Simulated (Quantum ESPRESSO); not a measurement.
A run of Quantum ESPRESSO 7.5 is set up as follows.

Contents of pw.in:

```
&CONTROL
  calculation = 'scf'
  prefix = 'pwscf'
  outdir = './tmp'
  pseudo_dir = './pseudo'
  tprnfor = .true.
  tstress = .true.
  disk_io = 'low'
/
&SYSTEM
  ibrav = 0
  nat = 2
  ntyp = 2
  ecutwfc = 45
  ecutrho = 360
  nbnd = 16
  occupations = 'smearing'
  smearing = 'fd'
  degauss = 0.00367493
/
&ELECTRONS
  conv_thr = 4d-10
  electron_maxstep = 120
  mixing_beta = 0.5
/
ATOMIC_SPECIES
Tl   204.3800 tl_pbesol_v1.2.uspp.F.UPF
I    126.9045 i_pbesol_v1.uspp.F.UPF
CELL_PARAMETERS angstrom
   4.1980000000    0.0000000000    0.0000000000
   0.0000000000    4.1980000000    0.0000000000
   0.0000000000    0.0000000000    4.1980000000
ATOMIC_POSITIONS crystal
Tl     0.0000000000    0.0000000000    0.0000000000
I      0.5000000000    0.5000000000    0.5000000000
K_POINTS automatic
6 6 6 0 0 0
```

File bands.in:

```
&CONTROL
  calculation = 'bands'
  prefix = 'pwscf'
  outdir = './tmp'
  pseudo_dir = './pseudo'
  disk_io = 'low'
  verbosity = 'high'
/
&SYSTEM
  ibrav = 0
  nat = 2
  ntyp = 2
  ecutwfc = 45
  ecutrho = 360
  nbnd = 16
  occupations = 'smearing'
  smearing = 'fd'
  degauss = 0.00367493
/
&ELECTRONS
  conv_thr = 1d-08
  electron_maxstep = 120
  mixing_beta = 0.5
  diago_full_acc = .true.
  startingwfc = 'random'
/
ATOMIC_SPECIES
Tl   204.3800 tl_pbesol_v1.2.uspp.F.UPF
I    126.9045 i_pbesol_v1.uspp.F.UPF
CELL_PARAMETERS angstrom
   4.1980000000    0.0000000000    0.0000000000
   0.0000000000    4.1980000000    0.0000000000
   0.0000000000    0.0000000000    4.1980000000
ATOMIC_POSITIONS crystal
Tl     0.0000000000    0.0000000000    0.0000000000
I      0.5000000000    0.5000000000    0.5000000000
K_POINTS crystal
60
 0.0000000000  0.0000000000  0.0000000000 1
 0.0000000000  0.0714285714  0.0000000000 1
 0.0000000000  0.1428571429  0.0000000000 1
 0.0000000000  0.2142857143  0.0000000000 1
 0.0000000000  0.2857142857  0.0000000000 1
 0.0000000000  0.3571428571  0.0000000000 1
 0.0000000000  0.4285714286  0.0000000000 1
 0.0000000000  0.5000000000  0.0000000000 1
 0.0714285714  0.5000000000  0.0000000000 1
 0.1428571429  0.5000000000  0.0000000000 1
 0.2142857143  0.5000000000  0.0000000000 1
 0.2857142857  0.5000000000  0.0000000000 1
 0.3571428571  0.5000000000  0.0000000000 1
 0.4285714286  0.5000000000  0.0000000000 1
 0.5000000000  0.5000000000  0.0000000000 1
 0.4545454545  0.4545454545  0.0000000000 1
 0.4090909091  0.4090909091  0.0000000000 1
 0.3636363636  0.3636363636  0.0000000000 1
 0.3181818182  0.3181818182  0.0000000000 1
 0.2727272727  0.2727272727  0.0000000000 1
 0.2272727273  0.2272727273  0.0000000000 1
 0.1818181818  0.1818181818  0.0000000000 1
 0.1363636364  0.1363636364  0.0000000000 1
 0.0909090909  0.0909090909  0.0000000000 1
 0.0454545455  0.0454545455  0.0000000000 1
 0.0000000000  0.0000000000  0.0000000000 1
 0.0357142857  0.0357142857  0.0357142857 1
 0.0714285714  0.0714285714  0.0714285714 1
 0.1071428571  0.1071428571  0.1071428571 1
 0.1428571429  0.1428571429  0.1428571429 1
 0.1785714286  0.1785714286  0.1785714286 1
 0.2142857143  0.2142857143  0.2142857143 1
 0.2500000000  0.2500000000  0.2500000000 1
 0.2857142857  0.2857142857  0.2857142857 1
 0.3214285714  0.3214285714  0.3214285714 1
 0.3571428571  0.3571428571  0.3571428571 1
 0.3928571429  0.3928571429  0.3928571429 1
 0.4285714286  0.4285714286  0.4285714286 1
 0.4642857143  0.4642857143  0.4642857143 1
 0.5000000000  0.5000000000  0.5000000000 1
 0.4545454545  0.5000000000  0.4545454545 1
 0.4090909091  0.5000000000  0.4090909091 1
 0.3636363636  0.5000000000  0.3636363636 1
 0.3181818182  0.5000000000  0.3181818182 1
 0.2727272727  0.5000000000  0.2727272727 1
 0.2272727273  0.5000000000  0.2272727273 1
 0.1818181818  0.5000000000  0.1818181818 1
 0.1363636364  0.5000000000  0.1363636364 1
 0.0909090909  0.5000000000  0.0909090909 1
 0.0454545455  0.5000000000  0.0454545455 1
 0.0000000000  0.5000000000  0.0000000000 1
 0.5000000000  0.5000000000  0.0000000000 1
 0.5000000000  0.5000000000  0.0625000000 1
 0.5000000000  0.5000000000  0.1250000000 1
 0.5000000000  0.5000000000  0.1875000000 1
 0.5000000000  0.5000000000  0.2500000000 1
 0.5000000000  0.5000000000  0.3125000000 1
 0.5000000000  0.5000000000  0.3750000000 1
 0.5000000000  0.5000000000  0.4375000000 1
 0.5000000000  0.5000000000  0.5000000000 1
```

Potentials or basis: GBRV 1.5 PBEsol.

The run is started by

```bash
$ OMP_NUM_THREADS=1 mpirun -n 2 pw.x -nk 2 -in pw.in > pw.out
$ OMP_NUM_THREADS=1 mpirun -n 2 pw.x -nk 2 -in bands.in > bands.out
```

(1) Estimate the band gap on the k mesh.

(2) Estimate the pressure.

(3) Predict the band gap along the path.

## Answers

(1) 1.52 eV, indirect (least direct gap 1.87 eV).

(2) -1.0 GPa.

(3) 1.52 eV, indirect (least direct gap 1.87 eV).

Caveat: some levels on the path didn't converge; spin-orbit coupling is left out, which as a rule narrows the gap of such compounds by several tenths of an eV.

The PBEsol band structure behind this (2 atoms in its input) needed 32 s (wall time) on 2 MPI ranks of Intel Xeon Platinum 8488C (Sapphire Rapids). The host was shared, so the time is rough.
